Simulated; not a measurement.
SnSe, space group Fm-3m, a point defect in a supercell

Computed with the Python package of the program (0.2.0).

Notebook, run cell by cell (the value of a cell's last expression is shown):

**Cell 1**
```python
import dft as az
import numpy as np
```

**Cell 2**
```python
XC = "PBEsol"
MESH = (2, 2, 2)
SMEARING = "fermi_dirac"
SIGMA = 0.02
```

**Cell 3**
```python
lattice = az.Lattice.of(
    (0.0, 3.01, 3.01),
    (3.01, 0.0, 3.01),
    (3.01, 3.01, 0.0),
)
sites = [
    ("Sn", (0.0, 0.0, 0.0)),
    ("Se", (0.5, 0.5, 0.5)),
]
crystal = az.Crystal(lattice=lattice)
for symbol, position in sites:
    crystal = crystal.atom(symbol, position)
host = crystal.supercell(2, 2, 2)
defective = host.substitution("Sb", at=(0.0, 0.0, 0.0), replaces="Sn")
```

**Cell 4**
```python
def prepare(structure):
    return (
        structure.calculation()
        .pseudopotentials("paw")
        .functional(XC)
        .basis(35 * az.Ry)
        .kpoints(*MESH, center="gamma")
        .occupations(SMEARING, width=SIGMA)
        .band_table()
    )
```

**Cell 5**
```python
perfect = prepare(host).run().report
calculation = prepare(defective).forces()
result = calculation.run()
data = result.report
```

**Cell 6**
```python
data["kweights"]
```
Output:
```text
[0.125, 0.5, 0.375]
```

**Cell 7**
```python
data["free_energy_ev"]
```
Output:
```text
-91456.54197906771
```

**Cell 8**
```python
n_host, n_defect = len(perfect["lattice"]["sites"]), len(data["lattice"]["sites"])
print(f"perfect cell: {n_host} atoms, F = {perfect['free_energy_ev']:.4f} eV")
print(f"defect cell:  {n_defect} atoms, F = {data['free_energy_ev']:.4f} eV")
print(f"difference {data['free_energy_ev'] - perfect['free_energy_ev']:.4f} eV (no chemical potentials)")
```
Output:
```text
perfect cell: 16 atoms, F = -90999.2551 eV
defect cell:  16 atoms, F = -91456.5420 eV
difference -457.2869 eV (no chemical potentials)
```

**Cell 9**
```python
pull = np.linalg.norm(data["forces_ev_ang"], axis=1)
for atom in np.argsort(-pull)[:5]:
    print(f"force on {result.lattice.sites[atom].symbol}{atom}: {pull[atom]:.3f} eV/A")
```
Output:
```text
force on Se5: 0.223 eV/A
force on Se7: 0.223 eV/A
force on Se3: 0.223 eV/A
force on Se11: 0.223 eV/A
force on Se9: 0.223 eV/A
```

Absolute energies stand on the zero of these potentials, so only differences at equal settings mean something. A total without «per atom» is that of the whole cell that was run. Extra carriers fill band states at a few k-points, so forces and energy hang on the mesh. The atoms stand at ideal sites; relaxing them can change energy and levels by an eV or more. The difference holds no chemical potentials. The structure is a deposited one; some such entries were measured under pressure or heat, so a shift against it needn't be the functional's error alone. The supercell is small, so the defect meets its images and the energies aren't those of an isolated defect; a partly filled defect level may also lower its energy by spin or distortion. For a charged cell the difference holds no correction, alignment or term for the electrons' reservoir. Hardware and time: 22 s on 1 thread of Arm Neoverse V2, with other jobs on the host, peak memory 1 GiB.
